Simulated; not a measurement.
System: PbSO3, a cell derived from the structure in space group 11 by a strain and random displacements, 10 atoms in the cell.

These are results of r²SCAN, plane waves, PAW datasets (generated soft set 1) in a development build, not measurements.

Cutoff 450 eV; k-mesh 3×2×2 Γ-centred; Fermi–Dirac smearing of 0.15 eV; no spin polarisation; no spin–orbit coupling.

```xyz
10
Lattice="4.3382 0.0570 -0.0451 0.0674 5.2164 0.0164 -1.7865 -0.0037 6.0893" Properties=species:S:1:pos:R:3:forces:R:3 pbc="T T T" pressure_GPa=13.06
Pb   -0.1158    0.4980    2.1341    0.1880    0.3602   -0.3357
Pb    2.2383    3.1784    4.7508   -0.2540   -0.8148    0.0237
S     2.0483    3.1564    1.3829   -0.4944   -0.4691   -0.0916
S     0.1120    0.4132    5.3695   -2.3054    6.2955    3.5360
O     0.5474    3.1619    1.2405   -1.1630    0.4160   -1.0743
O     1.5559    0.5226    5.5427    2.9760   -0.3037    0.2573
O     2.1876    2.0082    2.3404    1.0039   -2.0010    0.5091
O    -0.1360    4.5613    4.5114   -0.6557   -4.1695   -3.8698
O    -0.1727    1.7291    4.4748    0.2455   -1.2034    0.3939
O     2.3142    4.2936    2.3252    0.4596    1.8910    0.6524
```

Forces are in eV/Å.

```json
{"Largest force": "7.580 eV/Å on S4", "Smearing term TS": "0.0 meV/atom", "Valence electrons": "76", "Irreducible k-points": "8", "CPU time": "about 13 core-seconds on a shared host"}
```

The stress includes the program's correction for the finite plane-wave basis.

The k-mesh is coarse, so these values belong to this mesh and can lie far from the converged ones. The cutoff lies below the one recommended for these datasets. Spin–orbit coupling is left out, which matters for 6p elements such as Tl, Pb and Bi.
